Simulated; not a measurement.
# Bi: a sweep of the smearing

An exercise on one series of results from a longer session: the logs are not shown, and one member is left open.

Computed with an electronic-structure code (DFT, r2SCAN, all-electron LAPW, scalar-relativistic, unless a step's input says otherwise).

## The structure to begin with

It takes space group P2_1/m (No. 11, monoclinic). The conventional cell has a = 4.658 Å, b = 4.526 Å, c = 6.521 Å, α = 90.00°, β = 93.04°, γ = 90.00°. Bi (site symmetry m) is surrounded by 6 Bi at 3.24 to 3.26 Å.

Cell or atoms stand a little off a more symmetric structure (Pm-3m at a tolerance of 0.3 Å), so results at this geometry aren't those of that ideal crystal.

As a file:

```
Bi
1.0
     4.65841    0.00000    0.00000
     0.00000    4.52639    0.00000
    -0.34597    0.00000    6.51195
Bi
4
Direct
  0.75011 0.75000 0.75112
  0.24989 0.25000 0.24888
  0.74863 0.75000 0.25127
  0.25137 0.25000 0.74873
```

Structure from a Materials Project entry, not relaxed further.

Atoms are numbered in the order of the input: Bi1, Bi2, Bi3, Bi4.

The first run:

Contents of input.yaml:

```yaml
crystal:
  lattice:
    - [4.6584121839, 0.0, 0.0]
    - [0.0, 4.52638858, 0.0]
    - [-0.3459734563, 0.0, 6.5119480672]
  atoms:
    - { symbol: Bi, position: [0.75011231, 0.75, 0.75111967] }
    - { symbol: Bi, position: [0.24988769, 0.25, 0.24888033] }
    - { symbol: Bi, position: [0.74862508, 0.75, 0.25126662] }
    - { symbol: Bi, position: [0.25137492, 0.25, 0.74873338] }
kpoints:
  mp_grid: { grid: [7, 7, 5] }
scf:
  occupations: { method: fermi_dirac, width: 0.01 }
hamiltonian:
  xc: r2scan
  pseudopotentials: { kind: all_electron, lapw: { basis_error: 0.001 } }
output:
  forces: true
  stress: true
  eigenvalues: true
```

Command:

```console
$ dft run input.yaml --threads 1 --pin off --max-ram 4096MiB --backend cpu --events-out ev --progress --plain --runs-dir out
```

Steps of the session up to this table: With Fermi–Dirac smearing of 0.01 eV; With cold smearing of 0.15 eV; With Gaussian smearing of 0.05 eV; With Gaussian smearing of 0.2 eV; With tetrahedron filling.

One of the session's tables, all rows but one given; the rest of the session is left out.

```
                       smearing  energy from the first row (meV/atom)  largest force (eV/Å)
Fermi–Dirac smearing of 0.01 eV                                  0.00                 0.014
       cold smearing of 0.15 eV                                  0.22                 0.012
   Gaussian smearing of 0.05 eV                                     ?                     ?
    Gaussian smearing of 0.2 eV                                  0.13                 0.008
            tetrahedron filling                                  0.14                     –
```

Q: Estimate the row for Gaussian smearing of 0.05 eV from the others.

As computed: energy from the first row (meV/atom): -0.02; largest force (eV/Å): 0.014. In the column «energy from the first row (meV/atom)» it is the lowest.

Energies are those extrapolated to zero smearing.

Caveats from the session: Spin-orbit coupling is left out, though the cell holds Bi; in elements this heavy it can shift bands and gaps by tenths of an eV. Warnings in the runs' records: tetrahedron derivatives may miss energy slope, band table not solved further.

Time and hardware: 5 timed runs behind this (inputs of 4 atoms) took 3.7 to 4.8 min of wall time each (median 3.9 min), on one thread of Intel Xeon at 2.5 GHz (Skylake/Cascade Lake). The hosts were shared, and the program was a development build.
